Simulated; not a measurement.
## Al2O3, space group C2/c: a relaxation of cell and ions, step by step

With the Python package of the program (0.2.0).

The cells in order, each with its output:

In [1]:
```python
import dft as az
from ase import Atoms
from ase.io import write
import matplotlib.pyplot as plt
import numpy as np
```

In [2]:
```python
XC = "lda"
K_SPACING = 0.36
SMEARING = "fixed"
FORCE_TOL = 0.02
```

In [3]:
```python
def edges_and_angles(cell):
    cell = np.asarray(cell)
    a, b, c = np.linalg.norm(cell, axis=1)
    cosines = cell[1] @ cell[2] / (b * c), cell[0] @ cell[2] / (a * c), cell[0] @ cell[1] / (a * b)
    return (a, b, c, *np.degrees(np.arccos(cosines)))
```

In [4]:
```python
vectors = np.array([
    [4.43347718, -2.86989632, 0.0],
    [4.43347718, 2.86989632, 0.0],
    [-2.18855244, 0.0, 4.65785657],
])
xtal = (
    az.Lattice.of(vectors)
    .atom("Al", (0.072749, 0.257976, 0.581043))
    .atom("Al", (0.927251, 0.742024, 0.418957))
    .atom("Al", (0.257976, 0.072749, 0.081043))
    .atom("Al", (0.742024, 0.927251, 0.918957))
    .atom("O", (0.180622, 0.392686, 0.354953))
    .atom("O", (0.042642, 0.957358, 0.25))
    .atom("O", (0.607314, 0.819378, 0.145047))
    .atom("O", (0.819378, 0.607314, 0.645047))
    .atom("O", (0.957358, 0.042642, 0.75))
    .atom("O", (0.392686, 0.180622, 0.854953))
)
```

In [5]:
```python
[site.symbol for site in xtal.resolved().sites]
```
Out [5]:
```text
['Al', 'Al', 'Al', 'Al', 'O', 'O', 'O', 'O', 'O', 'O']
```

In [6]:
```python
# every cell quantity that the symmetry leaves free
calculation = (
    xtal.calculation()
    .pseudopotentials("paw")
    .functional(XC)
    .kpoints(spacing=K_SPACING)
    .basis(34 * az.Ry)
    .occupations(SMEARING)
    .relax(force_tolerance=FORCE_TOL, max_steps=100, cell=True)
)
steps = []
```

In [7]:
```python
def collect(event):
    if event["event"] == "relax_step":
        steps.append(event["data"])
```

In [8]:
```python
outcome = calculation.session().plan().execute(on_event=collect)
report = outcome.report
```

In [9]:
```python
report["converged"], report["free_energy_ev"]
```
Out [9]:
```text
(True, -5398.0495843805165)
```

In [10]:
```python
report["mixing_algorithm"], report["preconditioner"], report["eigensolver"]
```
Out [10]:
```text
('MSR1', 'Resta', 'band_cg')
```

In [11]:
```python
outcome.lattice.cell_ang
```
Out [11]:
```text
array([[ 4.32802926e+00, -2.84636896e+00,  2.94102284e-02],
       [ 4.32802926e+00,  2.84636896e+00,  2.94102284e-02],
       [-2.10560019e+00, -1.54936273e-17,  4.58807948e+00]])
```

In [12]:
```python
print("step   energy (eV)     max comp. (eV/A)   P (GPa)  SCF")
for s in steps:
    print(f"{s['step']:4d} {s['lagrangian_ev']:15.5f} {s['allowed_force_max_ev_ang']:12.4f} {s['pressure_gpa']:10.3f} {s['n_scf']:5d}")

first, last = steps[0], steps[-1]
symbols = [site.symbol for site in outcome.lattice.sites]
print(f"energy gained {first['lagrangian_ev'] - last['lagrangian_ev']:.4f} eV in {len(steps) - 1} steps")
for label, vectors in (("before", first["cell_ang"]), ("after", outcome.lattice.cell_ang)):
    print(label, "a b c (A) {:.4f} {:.4f} {:.4f}  angles {:.2f} {:.2f} {:.2f}".format(*edges_and_angles(vectors)), f" V = {abs(np.linalg.det(vectors)):.3f} A^3")
print("final stress xx yy zz (GPa, compression positive):", np.round(np.diag(report["stress_gpa"]), 3) + 0.0)
```
```text
step   energy (eV)     max comp. (eV/A)   P (GPa)  SCF
   1     -5397.91883       0.3332     -7.298     7
   2     -5398.00381       0.1995     -4.365     6
   3     -5398.05098       0.0268      0.394     6
   4     -5398.05165       0.0202      0.070     4
   5     -5398.05222       0.0189      0.059     7
   6     -5398.05268       0.0125     -0.008     6
   7     -5398.04956       0.0125     -0.086     5
   8     -5398.04969       0.0040      0.000     6
   9     -5398.04958       0.0040     -0.001     4
energy gained 0.1308 eV in 8 steps
before a b c (A) 5.2813 5.2813 5.1464  angles 110.92 110.92 65.83  V = 118.530 A^3
after a b c (A) 5.1802 5.1802 5.0482  angles 110.08 110.08 66.66  V = 113.395 A^3
final stress xx yy zz (GPa, compression positive): [-0.005  0.001  0.001]
```

In [13]:
```python
fig, (top, bottom) = plt.subplots(2, 1, sharex=True, figsize=(4.5, 4))
top.plot([s["lagrangian_ev"] - last["lagrangian_ev"] for s in steps], "o-")
top.set_ylabel("E - E(final) (eV)")
bottom.semilogy([max(s["allowed_force_max_ev_ang"], 1e-6) for s in steps], "s-")
bottom.set(xlabel="step", ylabel="largest force (eV/A)")
fig.tight_layout()
fig.savefig("relax.png", dpi=100)
```

In [14]:
```python
relaxed = Atoms(symbols, positions=[site.position_ang for site in outcome.lattice.sites], cell=outcome.lattice.cell_ang, pbc=True)
write("relaxed.extxyz", relaxed, format="extxyz")
```

In [15]:
```python
n_atoms = len(report["lattice"]["sites"])
print("F =", round(report["free_energy_ev"], 4), "eV for", n_atoms, "atoms")
print("E(sigma -> 0) =", round(report["energy_sigma0_ev"], 4), "eV, TS =", round(report["entropy_ts_ev"], 5), "eV")
print("closed by", report["closed_by"], "after", report["n_iterations"], "iterations")
```
```text
F = -5398.0496 eV for 10 atoms
E(sigma -> 0) = -5398.0496 eV, TS = 0.0 eV
closed by deck_thresholds after 4 iterations
```

It writes `relaxed.extxyz`:
```text
10
Lattice="4.328029262742494 -2.846368957232849 0.029410228416362885 4.328029262742494 2.846368957232849 0.02941022841636287 -2.1056001866490113 -1.5493627310280302e-17 4.588079475818804" Properties=species:S:1:pos:R:3 pbc="T T T"
Al       0.20565666       0.52198044       2.67441937
Al       6.34480168      -0.52198044       1.97248056
Al       1.25845676      -0.52198044       0.38037963
Al       5.29200158       0.52198044       4.26652030
O        1.74033615       0.62149763       1.62055043
O        3.80162922       2.60446043       1.17643010
O        5.86292229       0.62149763       0.73230977
O        4.81012219      -0.62149763       3.02634950
O        2.74882912      -2.60446043       3.47046984
O        0.68753605      -0.62149763       3.91459017
```

Caveats:
- Total energies depend on the potentials; only differences at equal settings carry meaning. A total without «per atom» is that of the cell as typed.
- Under fixed occupations the level called the Fermi level is the highest filled one on the SCF mesh; off the mesh a filled band can lie a little above it.
- Energies along a relaxation are free energies. Rows at an unchanged volume are solved on a plane-wave basis chosen afresh for that cell, so the energy jumps there and such rows are no steps of the walk.
- Edges and angles are those of the cell as typed, here a primitive one, not of the conventional cell.
- The structure comes from a database of computed cells and needn't be a stable or known phase.
- Wall time of the script: 41 s on 1 thread of Intel(R) Xeon(R) Platinum 8259CL CPU @ 2.50GHz (Skylake/Cascade Lake), on a shared host, peak memory 0.57 GiB.

(Lines on the test bed's own set-up are left out of the output.)
